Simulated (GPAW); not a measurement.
# TiRh (P4/mmm) in GPAW: single point with PBE

Aim: the single point of TiRh with PBE.

Everything below comes from runs of GPAW 26.7.0. Logs are shortened: lines on timing, memory, paths and dates and some standing lists are left out, and cuts for length are marked. The log counts tension as positive stress, the text compression.

## (1) Starting point

It takes space group P4/mmm (No. 123, tetragonal). Conventional cell: a = 2.988 Å, b = 2.988 Å, c = 3.350 Å, α = 90.00°, β = 90.00°, γ = 90.00°. Around Rh (site symmetry 4/mmm) lie 8 Ti at 2.70 Å and 4 Rh at 2.99 Å. Ti (site symmetry 4/mmm) is surrounded by 8 Rh at 2.70 Å and 4 Ti at 2.99 Å.

## (2) Single point, PBE

Contents of run.py:

```python
from ase.dft.bandgap import bandgap
from ase.io import read, write
from ase.units import GPa
from gpaw import GPAW, PW

atoms = read('TiRh.cif')

calc = GPAW(mode=PW(450),
            xc='PBE',
            kpts={'size': (7, 7, 7), 'gamma': True},
            occupations={'name': 'fermi-dirac', 'width': 0.05},
            setups={'Rh': '9'},
            nbands=-13,
            maxiter=120,
            txt='gpaw.txt')
atoms.calc = calc
energy = atoms.get_potential_energy()
forces = atoms.get_forces()
stress = atoms.get_stress()
calc.write('gs.gpw')
write('result.traj', atoms)
print(f'Energy: {energy:.6f} eV')
print('Forces (eV/A):')
print(forces.round(4))
print('Stress (GPa):', (stress / GPa).round(3))
print('Fermi level:', round(calc.get_fermi_level(), 4), 'eV')
print(f'Gap: {bandgap(calc)[0]:.4f} eV, direct: {bandgap(calc, direct=True)[0]:.4f} eV')
```

Contents of TiRh.cif:

```cif
data_TiRh
_cell_length_a 2.98800000
_cell_length_b 2.98800000
_cell_length_c 3.35000000
_cell_angle_alpha 90.00000000
_cell_angle_beta 90.00000000
_cell_angle_gamma 90.00000000
_space_group_name_H-M_alt 'P4/mmm'
_space_group_name_Hall '-P 4 2'
_space_group_IT_number 123
loop_
_space_group_symop_operation_xyz
'x,y,z'
'-x,-y,-z'
'-y,x,z'
'y,-x,-z'
'-x,-y,z'
'x,y,-z'
'y,-x,z'
'-y,x,-z'
'x,-y,-z'
'-x,y,z'
'-y,-x,-z'
'y,x,z'
'-x,y,-z'
'x,-y,z'
'y,x,-z'
'-y,-x,z'
loop_
_atom_site_label
_atom_site_type_symbol
_atom_site_symmetry_multiplicity
_atom_site_Wyckoff_symbol
_atom_site_fract_x
_atom_site_fract_y
_atom_site_fract_z
_atom_site_occupancy
Rh1 Rh 1 a 0.0000000000 0.0000000000 0.0000000000 1
Ti1 Ti 1 d 0.5000000000 0.5000000000 0.5000000000 1
```

Potentials or basis: GPAW PAW data sets (gpaw-data 1.2.1), other valence, pw.

Started as:

```sh
$ OMP_NUM_THREADS=1 python run.py
```

gpaw.txt:

```text
__  _  _
 | _ |_)|_||  |
 |__||  | ||/\| - 26.7.0

Input parameters:
  mode=PW(ecut=450.00000000000006),
  kpts=MonkhorstPack(size=(7, 7, 7), gamma=True),
  maxiter=120,
  nbands=-13,
  occupations=Occupations(name='fermi-dirac', width=0.05),
  setups={'Rh': '9'},
  xc=XC(name='PBE')

Diagonalizing LCAO Hamiltonian
Converting LCAO to pw mode
   .------.
  /|      |
 * |      |
 | |  Ti  |
 | .------.
 |/      /
 Rh-----*

Atoms  # Å, Bohr magnetons
|   | symbol |        x |        y |        z |    initial magnetic moments |
|---|--------|----------|----------|----------|-----------------------------|
| 0 |     Rh | 0.000000 | 0.000000 | 0.000000 | ( 0.0000,  0.0000,  0.0000) |
| 1 |     Ti | 1.494000 | 1.494000 | 1.675000 | ( 0.0000,  0.0000,  0.0000) |

Unit cell  # Å
| periodic |        x |        y |        z |  lengths |    angles |
|----------|----------|----------|----------|----------|-----------|
|      yes | 2.988000 | 0.000000 | 0.000000 | 2.988000 | 90.000000 |
|      yes | 0.000000 | 2.988000 | 0.000000 | 2.988000 | 90.000000 |
|      yes | 0.000000 | 0.000000 | 3.350000 | 3.350000 | 90.000000 |

Number of symmetries: 16
Symmetry operations  # r_c * U_cc + t_c -> r_c
|    | kind |            matrix            |
|----|------|------------------------------|
|  0 |  E   |  1, 0, 0,  0, 1, 0,  0, 0, 1 |
|  1 |  σ   |  1, 0, 0,  0, 1, 0,  0, 0,-1 |
|  2 |  σ   |  1, 0, 0,  0,-1, 0,  0, 0, 1 |
|  3 |  C2  |  1, 0, 0,  0,-1, 0,  0, 0,-1 |
|  4 |  σ   |  0, 1, 0,  1, 0, 0,  0, 0, 1 |
|  5 |  C2  |  0, 1, 0,  1, 0, 0,  0, 0,-1 |
|  6 |  C4  |  0, 1, 0, -1, 0, 0,  0, 0, 1 |
|  7 |  S4  |  0, 1, 0, -1, 0, 0,  0, 0,-1 |
|  8 |  C4  |  0,-1, 0,  1, 0, 0,  0, 0, 1 |
|  9 |  S4  |  0,-1, 0,  1, 0, 0,  0, 0,-1 |
| 10 |  σ   |  0,-1, 0, -1, 0, 0,  0, 0, 1 |
| 11 |  C2  |  0,-1, 0, -1, 0, 0,  0, 0,-1 |
| 12 |  σ   | -1, 0, 0,  0, 1, 0,  0, 0, 1 |
| 13 |  C2  | -1, 0, 0,  0, 1, 0,  0, 0,-1 |
| 14 |  C2  | -1, 0, 0,  0,-1, 0,  0, 0, 1 |
| 15 |  i   | -1, 0, 0,  0,-1, 0,  0, 0,-1 |

BZ-sampling:
  Number of BZ points: 343
  Number of IBZ points: 40

  Monkhorst-Pack size: [7, 7, 7]
  Monkhorst-Pack shift: [0, 0, 0]

K-points  # in reciprocal-cell coordinates
|     |                                coordinates |     weight |
|-----|--------------------------------------------|------------|
|   0 | (  0.00000000,   0.00000000,   0.00000000) | 0.00291545 |
|   1 | (  0.00000000,   0.00000000,   0.14285714) | 0.00583090 |
|   2 | (  0.00000000,   0.00000000,   0.28571429) | 0.00583090 |
|   3 | (  0.00000000,   0.00000000,   0.42857143) | 0.00583090 |
|   4 | (  0.14285714,   0.00000000,   0.00000000) | 0.01166181 |
|   5 | (  0.14285714,   0.00000000,   0.14285714) | 0.02332362 |
|   6 | (  0.14285714,   0.00000000,   0.28571429) | 0.02332362 |
|   7 | (  0.14285714,   0.00000000,   0.42857143) | 0.02332362 |
|   8 | (  0.14285714,   0.14285714,   0.00000000) | 0.01166181 |
|   9 | (  0.14285714,   0.14285714,   0.14285714) | 0.02332362 |
| ... |                                            |            |
|  39 | (  0.42857143,   0.42857143,   0.42857143) | 0.02332362 |

Plane wave coefficients: 664
Cutoff: 450.00000000000006 eV

Spin-components: 1 (collinear spins)
Bands:           23
Projectors:      12
Spin-degeneracy: 2
Datatype:        complex128

Parallelization:
  kpt:    1
  domain: 1
  band:   1

Density:
  Valence electrons: 21.0
  Components: 1
  Grid points: [15 15 18]
  Charge: 0.0  # |e|

Potential:
  Grid points: [15 15 18]

species:
  Rh:
    name:    Rhodium
    Z:       45.0
    valence: 9
    core:    36
    charge:  0.0  # [|e|]
    compensation charges:
      type: gauss
      rc: 0.42  # [Å]
      lmax: 2
    cutoffs:
      filter: 2.35  # [Å]
      core: 3.03  # [Å]
    projectors
    | kind |    occ | energy [eV] | rcut [Å] |
    |------|--------|-------------|----------|
    |   5s |  1.000 |      -4.297 |    1.323 |
    |   5p |  0.000 |      -0.852 |    1.323 |
    |   4d |  8.000 |      -5.942 |    1.323 |
    |    s |        |      22.915 |    1.323 |
    |    p |        |      26.359 |    1.323 |
    |    d |        |      21.270 |    1.323 |

    Using partial waves for Rh as LCAO basis

  Ti:
    name:    Titanium
    Z:       22.0
    valence: 12
    core:    10
    charge:  0.0  # [|e|]
    compensation charges:
      type: gauss
      rc: 0.38  # [Å]
      lmax: 2
    cutoffs:
      filter: 2.23  # [Å]
      core: 1.02  # [Å]
    projectors
    | kind |    occ | energy [eV] | rcut [Å] |
    |------|--------|-------------|----------|
    |   3s |  2.000 |     -62.623 |    1.270 |
    |   4s |  2.000 |      -4.466 |    1.270 |
    |   3p |  6.000 |     -38.862 |    1.058 |
    |   4p |  0.000 |      -1.466 |    1.058 |
    |   3d |  2.000 |      -4.258 |    1.058 |
    |    d |        |      22.953 |    1.058 |

    Using partial waves for Ti as LCAO basis

Reference energy: -153358.661288  # eV

eigensolver:
  PPCG
  Converge bands: occupied
  niter=2

density mixing:
  MSR1-Mixer
  Pratt-step length: 0.05
  Maximum mixing coefficient: 0.75
  Old densities: 10
  SVD Regularization: 0.005
  Good broyden scale: 1.0
  Trust region scale: 1.0
  Backstep threshold: 4.0
  History deletion threshold: 6.0
  Fourier metric: weight=20.0, sigma=0.015

occupation numbers:
  Fermi-Dirac:
    width: 0.0500  # eV

poisson solver:
  ecut: 3600.0000000000005  # eV

xc functional:
  name: PBE with 2 nearest neighbor stencil

convergence criteria:
- Maximum [total energy] change in last 3 cyles: 0.0005 eV / valence electron
- Maximum integral of absolute [dens]ity change: 0.0001 electrons / valence electron
- Maximum integral of absolute [eigenst]ate change: 4e-08 eV^2 / valence electron
maximum number of iterations: 120

SCF iterations
|iter     | |      energy | eigst |  dens |
|---------|-|-------------|-------|-------|
|iter:   1| |  -16.580312 | +0.06 |       |
|iter:   2| |  -16.122499 | -2.27 | -0.95 |
|iter:   3| |  -15.433316 | -1.94 | -1.03 |
|iter:   4| |  -15.296477 | -2.29 | -1.38 |
|iter:   5| |  -15.298094 | -3.60 | -2.01 |
|iter:   6| |  -15.300785c| -3.20 | -2.20 |
|iter:   7| |  -15.300869c| -5.50 | -3.24 |
|iter:   8| |  -15.300887c| -5.86 | -3.40 |
|iter:   9| |  -15.300886c| -7.96c| -4.58c|

Converged in 9 steps
Energy contributions relative to reference atoms: (reference = -153358.661288)

Energy contributions:
  Kinetic:          -2.127898
  Coulomb:          -1.487659
  Zero:              0.182183
  External:          0.000000
  Xc:              -11.858623
  Entropy:          -0.017780
  Spinorbit:         0.000000
  ----------------------------
  Free energy:     -15.309776
  Extrapolated:    -15.300886

dipole moment: (-8.804109, -8.804109, -9.870738)  # |e|*Ang

Fermi level: 10.388
Eigenvalues  # (at kpt = [0.000, 0.000, 0.000])
| band index |      eig [eV] | occ [0-2] |
|------------|---------------|-----------|
|          0 |       -47.101 |     2.000 |
|        ... |               |           |
|          2 |       -23.207 |     2.000 |
|          3 |       -23.207 |     2.000 |
|          4 |         2.970 |     2.000 |
|          5 |         5.200 |     2.000 |
|          6 |         5.333 |     2.000 |
|          7 |         7.957 |     2.000 |
[... 8 lines left out ...]
|         16 |        20.418 |     0.000 |
|         17 |        20.418 |     0.000 |
|        ... |               |           |
|         22 |        29.864 |     0.000 |

No gap
No difference between direct/indirect transitions

Forces  # eV/Ang
|       x |       y |       z |
|---------|---------|---------|
| 0.00000 | 0.00000 | 0.00000 |  # Rh   0
| 0.00000 | 0.00000 | 0.00000 |  # Ti   1

Stress tensor  # eV/Ang^3
|         x |         y |         z |
|-----------|-----------|-----------|
| -0.003282 |  0.000000 |  0.000000 |
|  0.000000 | -0.003282 |  0.000000 |
|  0.000000 |  0.000000 | -0.016745 |

# Writing to gs.gpw (mode='')
```

It took 13 s on 1 thread of Arm Neoverse V1, shared host; peak memory 0.14 GiB.

What came out:

```yaml
Free_energy: -15.3098 eV
Pressure: 1.2 GPa
Band_gap_on_the_k_mesh: none (metal or under the smearing width)
```

Caveat: the cutoff is short for stress and forces, so pressures can be off by a GPa or more.
